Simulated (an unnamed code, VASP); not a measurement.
## Cross-check of CdTe between VASP and the unnamed code

Wanted: the spread between two codes on one cell, functional and k mesh. The cell is taken from a series of runs on this material, whose earlier steps may have relaxed, scaled, displaced or heated it; both programs get it as it stands.

Method: plane waves, with VASP 6.6.1 beside it; LDA, in the unnamed code.

### 1. Starting point

The structure is trigonal, space group R3m (No. 160). The conventional cell has a = 4.555 Å, b = 4.555 Å, c = 10.991 Å, α = 90.00°, β = 90.00°, γ = 120.00°. Nearest to Cd lie 4 Te at 2.77 to 2.78 Å. Nearest to Te lie 4 Cd at 2.77 to 2.78 Å. Farther neighbours and most contacts between anions are not listed.

Coordinates:

```cif
data_structure
_symmetry_space_group_name_H-M 'R3m:H'
_symmetry_Int_Tables_number 160
_cell_length_a 4.5552
_cell_length_b 4.5552
_cell_length_c 10.9914
_cell_angle_alpha 90.000
_cell_angle_beta 90.000
_cell_angle_gamma 120.000
_cell_volume 197.52
loop_
_atom_site_label
_atom_site_type_symbol
_atom_site_symmetry_multiplicity
_atom_site_Wyckoff_symbol
_atom_site_fract_x
_atom_site_fract_y
_atom_site_fract_z
_atom_site_occupancy
Cd1 Cd 3 a 0.33333 0.66667 0.66772 1
Te1 Te 3 a 0.33333 0.66667 0.41561 1
```

### 2. VASP: single point, LDA

A single point takes one fixed geometry, so differences don't come from the geometry; what else differs is listed under the comparison.

Lines of VASP's logs that name or quote its potential files are left out.

INCAR reads:

```
PREC = Accurate
ENCUT = 520
EDIFF = 1E-7
ISMEAR = 0
SIGMA = 0.01
LREAL = F
LASPH = T
NELM = 100
ALGO = Normal
ISIF = 2
LWAVE = F
LCHARG = F
NBANDS = 16
```

POSCAR reads:

```
CdTe
1.0
   -0.0320500000      3.1889750000      3.1889750000
    3.1889750000     -0.0320500000      3.1889750000
    3.1889750000      3.1889750000     -0.0320500000
Cd Te
1 1
Direct
    0.0010526127      0.0010526127      0.0010526127
    0.7489473873      0.7489473873      0.7489473873
```

KPOINTS reads:

```
Automatic mesh
0
Gamma
  6 6 6
```

PAW data sets: Cd and Te (LDA family, release 64).

Launch:

```
> mpirun -np 1 vasp_std > vasp.out
```

Numbers of over 12 decimals in the logs are rounded to 6 here.

The log of the run:

```text
[banner, memory and clock lines left out]
POSCAR found type information on POSCAR CdTe
 POSCAR found :  2 types and       2 ions
 LDA part: xc-table for (Slater(with rela. corr.)+CA(PZ))
 , standard interpolation
 POSCAR, INCAR and KPOINTS ok, starting setup
 FFT: planning ... GRIDC
 FFT: planning ... GRID_SOFT
 FFT: planning ... GRID
 WAVECAR not read
 entering main loop
N       E                     dE             d eps       ncg     rms          rms(c)
DAV:   1     0.103740524732E+03    0.10374E+03   -0.83491E+03  1032   0.981E+02
DAV:   2    -0.248381367902E+01   -0.10622E+03   -0.10032E+03  1248   0.240E+02
DAV:   3    -0.625196766292E+01   -0.37682E+01   -0.37636E+01  1248   0.471E+01
DAV:   4    -0.628751253088E+01   -0.35545E-01   -0.35544E-01  1568   0.411E+00
DAV:   5    -0.628758371456E+01   -0.71184E-04   -0.71183E-04  1328   0.178E-01    0.603E+00
DAV:   6    -0.606746752756E+01    0.22012E+00   -0.36958E-01  1256   0.782E+00    0.483E+00
DAV:   7    -0.604511181090E+01    0.22356E-01   -0.93273E-02  1264   0.208E+00    0.177E+00
DAV:   8    -0.604321973438E+01    0.18921E-02   -0.10529E-02  1176   0.122E+00    0.422E-01
DAV:   9    -0.604296521678E+01    0.25452E-03   -0.77795E-04  1312   0.312E-01    0.114E-01
DAV:  10    -0.604295655613E+01    0.86606E-05   -0.86841E-05  1216   0.818E-02    0.526E-02
DAV:  11    -0.604295984856E+01   -0.32924E-05   -0.21097E-05  1264   0.428E-02    0.299E-02
DAV:  12    -0.604295903076E+01    0.81780E-06   -0.18258E-06  1168   0.130E-02    0.152E-02
DAV:  13    -0.604295895498E+01    0.75783E-07   -0.60798E-07  1248   0.416E-03
   1 F= -.60429590E+01 E0= -.60429590E+01  d E =-.471761E-15
```

Hardware: 1 MPI rank of an x86-64 processor (model not recorded), shared host.

OUTCAR, selected parts (step 2):

```text
 ion  position               nearest neighbor table
   1  0.001  0.001  0.001-   2 2.77   2 2.78   2 2.78   2 2.78
   2  0.749  0.749  0.749-   1 2.77   1 2.78   1 2.78   1 2.78

----------------------------------------------------------------------------------------

  volume of cell :      65.8387

  direct lattice vectors                    reciprocal lattice vectors
    -0.032050000  3.188975000  3.188975000    -0.154446099  0.156014080  0.156014080
     3.188975000 -0.032050000  3.188975000     0.156014080 -0.154446099  0.156014080
     3.188975000  3.188975000 -0.032050000     0.156014080  0.156014080 -0.154446099

 Following reciprocal coordinates:
            Coordinates               Weight
  0.000000  0.000000  0.000000      1.000000
  0.166667  0.000000 -0.000000      6.000000
  0.333333 -0.000000 -0.000000      6.000000
  0.500000 -0.000000 -0.000000      3.000000
  0.166667  0.166667 -0.000000      6.000000
  0.333333  0.166667  0.000000     12.000000
  0.500000  0.166667 -0.000000     12.000000
 -0.333333  0.166667  0.000000     12.000000
 -0.166667  0.166667  0.000000      6.000000
  0.333333  0.333333 -0.000000      6.000000
  0.500000  0.333333  0.000000     12.000000
 -0.333333  0.333333  0.000000      6.000000
  0.500000  0.500000 -0.000000      3.000000
  0.166667  0.166667  0.166667      2.000000
  0.333333  0.166667  0.166667      6.000000
  0.500000  0.166667  0.166667      6.000000
 -0.333333  0.166667  0.166667      6.000000
 -0.166667  0.166667  0.166667      6.000000
  0.333333  0.333333  0.166667      6.000000
  0.500000  0.333333  0.166667     12.000000
 -0.333333  0.333333  0.166667     12.000000
 -0.166667  0.333333  0.166667     12.000000
  0.500000  0.500000  0.166667      6.000000
 -0.333333  0.500000  0.166667     12.000000
 [... further k-points ...]
   k-points           NKPTS =     32   k-points in BZ     NKDIM =     32   number of bands    NBANDS=     16
   number of dos      NEDOS =    301   number of ions     NIONS =      2
   total plane-waves  NPLWV =  46656
[...]
8      -0.3548      2.00000
      9       1.0822      2.00000
     10       5.4423      0.00000
     11       7.4966      0.00000
     12       9.2718      0.00000
     13       9.4288      0.00000
     14       9.8386      0.00000
     15      11.4834      0.00000
     16      14.6044      0.00000

 k-point    13 :       0.5000    0.5000   -0.0000
  band No.  band energies     occupation
      1      -8.3938      2.00000
      2      -5.7810      2.00000
      3      -5.7645      2.00000
      4      -5.7623      2.00000
      5      -5.6234      2.00000
      6      -5.1370      2.00000
      7      -2.0733      2.00000
      8       0.4189      2.00000
      9       0.5092      2.00000
     10       4.8107      0.00000
     11       5.0365      0.00000
     12      11.2524      0.00000
     13      11.6292      0.00000
     14      11.6457      0.00000
     15      13.2998      0.00000
     16      14.0167      0.00000

 k-point    14 :       0.1667    0.1667    0.1667
  band No.  band energies     occupation
      1      -8.8522      2.00000
      2      -5.9265      2.00000
      3      -5.9265      2.00000
      4      -5.8571      2.00000
      5      -5.6587      2.00000
      6      -5.6587      2.00000
      7       0.6795      2.00000
      8       2.1878      2.00000
      9       2.1878      2.00000
     10       4.2077      0.00000
     11       7.1199      0.00000
     12       7.2632      0.00000
     13       7.2632      0.00000
     14      10.7359      0.00000
     15      10.8505      0.00000
     16      10.8505      0.00000

 k-point    15 :       0.3333    0.1667    0.1667
  band No.  band energies     occupation
      1      -8.7063      2.00000
      2      -5.9023      2.00000
      3      -5.8869      2.00000
      4      -5.7245      2.00000
      5      -5.6693      2.00000
      6      -5.6315      2.00000
      7      -0.3838      2.00000
      8       1.1226      2.00000
      9       2.0652      2.00000
     10       5.0478      0.00000
     11       7.0192      0.00000
     12       7.5061      0.00000
     13       7.8564      0.00000
     14      10.0679      0.00000
     15      11.4067      0.00000
     16      12.1783      0.00000

 [... further k-points ...]

------------------------ aborting loop because EDIFF is reached ----------------------------------------

  FORCE on cell =-STRESS in cart. coord.  units (eV):
  Direction    XX          YY          ZZ          XY          YZ          ZX
  --------------------------------------------------------------------------------------
  augment     5.69059     5.69059     5.69059    -0.01512    -0.01512    -0.01512
  -------------------------------------------------------------------------------------
  Total        0.1053252      0.1053252      0.1053252      0.0871189      0.0871189      0.0871189
  in kB        2.5630758      2.5630758      2.5630758      2.1200275      2.1200275      2.1200275
  external PRESSURE =       2.5630758 kB  Pullay stress =       0.0000000 kB

 VOLUME and BASIS-vectors are now :
 -----------------------------------------------------------------------------
  energy-cutoff  :      520.00
  volume of cell :       65.84
      direct lattice vectors                 reciprocal lattice vectors
    -0.032050000  3.188975000  3.188975000    -0.154446099  0.156014080  0.156014080
     3.188975000 -0.032050000  3.188975000     0.156014080 -0.154446099  0.156014080
     3.188975000  3.188975000 -0.032050000     0.156014080  0.156014080 -0.154446099

 POSITION                                       TOTAL-FORCE (eV/Angst)
 -----------------------------------------------------------------------------------
      0.00668      0.00668      0.00668         0.000353      0.000353      0.000353
      4.75275      4.75275      4.75275        -0.000353     -0.000353     -0.000353
 -----------------------------------------------------------------------------------
    total drift:                               -0.000083     -0.000083     -0.000083

  FREE ENERGIE OF THE ION-ELECTRON SYSTEM (eV)
  ---------------------------------------------------
  free  energy   TOTEN  =        -6.0429589550 eV

  energy  without entropy=       -6.0429589550  energy(sigma->0) =       -6.04295895

[... 9 further parts left out ...]
```

The run ends at a pressure of 0.26 GPa, with forces up to 6.1e-4 eV/Å.

### 3. The unnamed code: single point, LDA

The unnamed code runs on its default PAW (the set named soft_2) files.

The same cell, functional (in two slightly different forms), mesh and smearing now go to the unnamed code, which takes its cutoff from its data sets.

input.yaml reads:

```yaml
crystal:
  lattice:
    - [-0.03205, 3.188975, 3.188975]
    - [3.188975, -0.03205, 3.188975]
    - [3.188975, 3.188975, -0.03205]
  atoms:
    - { symbol: Cd, position: [0.0010526127, 0.0010526127, 0.0010526127] }
    - { symbol: Te, position: [0.7489473873, 0.7489473873, 0.7489473873] }
kpoints:
  mp_grid: { grid: [6, 6, 6] }
hamiltonian:
  xc: lda
scf:
  occupations: { method: gaussian, width: 0.01 }
  n_extra_bands: 32
output:
  forces: true
  eigenvalues: true
  stress: true
```

Launch:

```
> dft run input.yaml --threads 4 --pin off --max-ram 9216MiB --backend cpu --events-out ev --progress --plain --runs-dir out
```

The log of the run:

```text
scf.n_extra_bands = 32 over 18 filled bands (N_el = 36.0): the run solves 50 bands
Engine: dft, x86_64-unknown-linux-gnu
Pseudopotentials: kind: paw
Pseudopotential: Cd, paw, valence charge 20, recommended cutoff 420 eV (normal), Cd.paw
Pseudopotential: Te, paw, valence charge 16, recommended cutoff 420 eV (normal), Te.paw
Functional definition: SPW92
  exchange = slater_x
  correlation = pw_c
Crystal: 2 atoms, lattice volume = 65.839 Å³
Basis set: ecut = 420 eV, 1267 PW (Γ)
Bands: 50, of which v1, the nominal top of the filled ones, is band 18 counted from 1 (17 counted from 0)
Symmetry: 6 space group operations
Space group: R3m (ITA 160), of the structure as read, at distance tolerance 4.0e-5 Å
k-points: 32 of 216 (time reversal used)
Non-local potential: Cd, projectors of the file, l = 0: 3, l = 1: 2, l = 2: 2, l = 3: 1
Non-local potential: Te, projectors of the file, l = 0: 2, l = 1: 2, l = 2: 2, l = 3: 2
PAW form: soft (Blöchl's): semilocal exchange-correlation on the pseudo side does not see the compensation charge
PAW frozen core: Cd, regenerated for the run's functional, and the local potential with it (the file was generated under x = pbe(κ = 0.804, μ = 0.219515), c = pbe(β = 0.066725))
PAW frozen core: Te, regenerated for the run's functional, and the local potential with it (the file was generated under x = pbe(κ = 0.804, μ = 0.219515), c = pbe(β = 0.066725))
PAW one-centre angular grid: Cd, 590 points (default); XC on 64 Gauss nodes
PAW one-centre angular grid: Te, 590 points (default); XC on 64 Gauss nodes
Initial density: superposition of atomic densities (neutral atoms: chi_scale 0, normalization atom), corrected by the library's trained network
Initial wavefunctions: pseudopotential atomic-orbital guess
Functional: x = slater, c = lda
SCF iter   1: F=—  HF=-14945.810074 eV  |F-HF|=—  |Δ(HF+E_count)|=         —  Δρ=6.60e-3  dr2=2.09e-2  ethr=1.77e-3  ⟨swp⟩=5.4  Hψ=7704  notcnv=0  defer=358
preconditioner: auto → none  [insulator: Δε(μ)=0.519 eV  Ē_g=25.015 eV  σ=0.010 eV  W_gap=1.00  n_scr=14 (ndim 8)  ℏωp=19.4 eV  f_vac=0.179  D(μ)=0.00/eV (n_scr^D=0)  ε∞_Penn≈1.6]
SCF iter   2: F=—  HF=-14945.803032 eV  |F-HF|=—  |Δ(HF+E_count)|=   7.04e-3  Δρ=2.16e-3  dr2=1.40e-3  ethr=5.81e-5  ⟨swp⟩=2.0  Hψ=2298  notcnv=0  defer=839
SCF iter   3: F=—  HF=-14945.802886 eV  |F-HF|=—  |Δ(HF+E_count)|=   1.47e-4  Δρ=1.04e-3  dr2=3.23e-4  ethr=3.89e-6  ⟨swp⟩=2.0  Hψ=1210  notcnv=0  defer=839
SCF iter   4: F=—  HF=-14945.802875 eV  |F-HF|=—  |Δ(HF+E_count)|=   1.07e-5  Δρ=3.07e-4  dr2=5.16e-5  ethr=8.96e-7  ⟨swp⟩=2.0  Hψ=1181  notcnv=0  defer=839
SCF iter   5: F=—  HF=-14945.802865 eV  |F-HF|=—  |Δ(HF+E_count)|=   1.01e-5  Δρ=1.66e-5  dr2=2.09e-7  ethr=1.43e-7  ⟨swp⟩=2.2  Hψ=1069  notcnv=0  defer=839
SCF iter   6: F=-14945.802865 eV  HF=-14945.802865 eV  |F-HF|=7.74e-9  |Δ(HF+E_count)|=   7.33e-8  Δρ=3.73e-6  dr2=8.49e-9  ethr=2.78e-10  ⟨swp⟩=13.4  Hψ=10265  notcnv=0
SCF 1 converged in 6 iterations: F = -14945.802865 eV  dr2 = 8.49e-9
  greatest PAW one-centre occupation: 1.000 electrons in one spin orbital (limit 2), on the Cd atom at site 0 (counted from 0), in its partial waves of l = 0
SCF converged after 6 iterations
Free energy (F): -14945.802865 eV
Harris-Foulkes:  -14945.802865 eV  (|F-HF|=7.74e-9)
Internal energy: -14945.802865 eV  (E = F + TS)
E sigma→0 (E₀):  -14945.802865 eV
Fermi energy:    7.950956 eV
--- Per-component energies (eV) ---
  E_band       = -786.019268
  E_kinetic    = 687.587308
  E_local      = -5358.615346  (includes V_loc(G=0)·N_el)
  E_nonlocal   = -263.897961
  E_hartree    = 2699.912961
  E_xc         = -299.543699
  E_vxc        = -326.521923  (∫ρ·V_xc dr)
  E_paw        = -8457.693958  (= ΣΔE_a)
  E_vpaw       = -924.392371  (= ΣTr[D̂ρ^β])
  E_aug_tail   = -0.000201  (compensation charges beyond the density's cutoff)
  E_ewald      = -3954.997198
  E_core_change = 1.445230  (= ΣΔE_core)
  E_smearing   = -0.000000  (= −TS)
  E_closure    = -0.000000  (closes the sum)
  Σ components = -14945.802865   (vs F -14945.802865, Δ=0.00e0)
--- Forces (eV/Å), atoms counted from 1 ---
  atom   1  Cd    -0.00053666    -0.00053666    -0.00053666
  atom   2  Te     0.00052773     0.00052773     0.00052773
  max |Σ_I F_I| component: 8.94e-6 eV/Å
--- Stress (GPa, compression-positive) ---
       -0.010329       0.210552       0.210552
        0.210552      -0.010329       0.210552
        0.210552       0.210552      -0.010329
  P = ⅓ Tr σ = -0.0103 GPa (-0.103 kbar)
--- Band table (eV; the first three rows and the last of 32) ---
  k-point 0: bands = [... 14 lower, -0.4790, 7.5955, 7.5955, 7.6726, 8.2294, 12.0882, 12.0882, 12.2318, ... 28 higher]
  k-point 1: bands = [... 14 lower, -0.4800, 5.7485, 7.3508, 7.4209, 9.3836, 12.2224, 12.4546, 12.5575, ... 28 higher]
  k-point 2: bands = [... 14 lower, -0.3951, 3.8214, 6.9455, 7.0142, 9.4415, 12.7851, 12.8140, 13.7738, ... 28 higher]
  k-point 31: bands = [... 14 lower, -0.0931, 2.9709, 6.7431, 6.7431, 9.1889, 12.6752, 12.6752, 14.4463, ... 28 higher]
```

The job ended after 1.4 s (4 threads of Intel Xeon Platinum 8488C (Sapphire Rapids), shared host; peak memory 0.5 GiB).

The run ends at a pressure of -0.01 GPa, with forces up to 9.3e-4 eV/Å.

### 4. Side by side

Known differences besides the potentials themselves: the two LDA forms differ slightly; the data sets hold 36 valence electrons in the unnamed code (on its default PAW (the set named soft_2) files) and 18 in VASP; the cutoff is 420 eV in the unnamed code and 520 eV in VASP; VASP's log shows a relativistic correction to its local exchange, the unnamed code's none. Total energies have different zeros and are not compared.

Compared:

```tsv
quantity	unnamed code	VASP	difference
pressure (GPa)	-0.01	0.26	-0.27
gap on the k mesh (eV)	0.557	0.598	-0.041
```

A gap on the mesh is an upper bound, since the band edges may lie between its points.

### 5. Outcome

```yaml
difference_in_gap_on_the_k_mesh_single_point_lda: -0.041 eV
```

What this shows: The difference in gap on the k mesh is -0.041 eV (single point, LDA), within the 0.08 eV picked in this series as the mark of a large difference. The data sets hold unlike numbers of valence electrons (36 in the unnamed code and 18 in VASP), so part of the differences may come from the potentials. How closely two codes agree says nothing of how well the functional describes the real material.

[Lines on the potential files, build, host, timing and source positions are cut from VASP's logs without a mark.]

[Logs are printed without paths, hosts, clocks, repeated set-up lines and the standing remarks that a program may print on its own settings, such as how far it seeks lower states.]

[Hosts, paths, dates, database ids (printed as entryN), source tags and the programs' standing remarks are cut or masked in the printed files.]

[VASP runs that did not converge can be left out without a line of their own.]
